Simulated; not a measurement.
**SrN₂: computed DOS**

```
Sr N
1.0
    -1.90595    1.90595    3.14130
     1.90595   -1.90595    3.14130
     1.90595    1.90595   -3.14130
Sr N
1 2
Direct
  0.00000 0.00000 0.00000
  0.40240 0.40240 0.00000
  0.59760 0.59760 0.00000
```

The cell comes from COD entry 1534678, which wasn't checked; take it as a given geometry.

Method: DFT, PBE, all-electron LAPW, scalar-relativistic.

Numerical set-up: a Γ-centred 8×8×10 k mesh, Fermi–Dirac smearing of 0.02 eV, basis error target 1 meV/atom, no spin polarisation; this mesh doesn't keep the crystal's whole symmetry, which leaves small spurious terms.

States per eV and cell, averaged over 0.4 eV, from -11.0 to 4.0 eV, with energies (bin centres) from the Fermi level; empty bins are left out. 

| E (eV) | total |
| --- | --- |
| -10.9 | 1.44 |
| -10.5 | 2.99 |
| -10.1 | 0.58 |
| -7.7 | 1.26 |
| -7.3 | 3.43 |
| -6.9 | 4.92 |
| -6.5 | 2.50 |
| -6.1 | 2.88 |
| -2.5 | 0.08 |
| -2.1 | 0.30 |
| -1.7 | 0.48 |
| -1.3 | 0.75 |
| -0.9 | 1.06 |
| -0.5 | 1.18 |
| -0.1 | 1.43 |
| 0.3 | 2.10 |
| 0.7 | 1.89 |
| 1.1 | 0.88 |
| 1.5 | 0.24 |
| 1.9 | 0.28 |
| 2.3 | 0.37 |
| 2.7 | 0.51 |
| 3.1 | 0.70 |
| 3.5 | 1.08 |
| 3.9 | 1.27 |

Time and hardware: the run behind this (3 atoms in its input) needed 3.5 min on one thread (processor not recorded). The program was a development build.
